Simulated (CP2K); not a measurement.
## LiPb in CP2K: the effect of functional

LiPb:

```
CELL_PARAMETERS angstrom
3.54184 0.00000 0.00000
0.03093 3.54171 0.00000
0.03093 0.03067 3.54157
ATOMIC_POSITIONS crystal
Pb 0.00000 0.00000 0.00000
Li 0.50000 0.50000 0.50000
```

Alike in all runs:

| Property | Result |
| --- | --- |
| Program | CP2K 2026.2 |
| Task | atomic charges |
| Potentials or basis | POTENTIAL_UZH Pb GTH-PBE-q4, Li GTH-PBE-q3; TZVP-MOLOPT-PBE-GTH basis |
| Density cutoff | 9184 eV |
| k mesh | 8 × 8 × 8 |
| Occupations | fermi-dirac, width 0.05 eV |
| Spin | no spin polarisation |

Q: One run gave: pressure -4.9 GPa. Which functional did it use?
A. WC
B. LDA
C. HLE16
D. BEEF-vdW
E. MS2

A: C.

| functional | pressure (GPa) |
| --- | --- |
| LDA | 0.6 |
| PBEsol | 1.0 |
| BEEF-vdW | 1.3 |
| WC | 1.3 |
| HLE16 | -4.9 |
| MS2 | 2.0 |

Caveats: the potentials were made for another functional, which shifts forces and pressure; the basis of atomic orbitals isn't converged, which shifts pressures, moduli and gaps; the potentials were made for a functional far from this one (some runs).

Runs at the PBE level aren't shown here.

Run times: 6 timed runs behind this (inputs of 2 atoms) took 14 to 33 s of wall time each (median 16 s), on one thread of Arm Neoverse V2. Launch command: `OMP_NUM_THREADS=1 cp2k.psmp -i lipb_charges.inp -o lipb_charges.out`. The hosts were shared with other jobs.
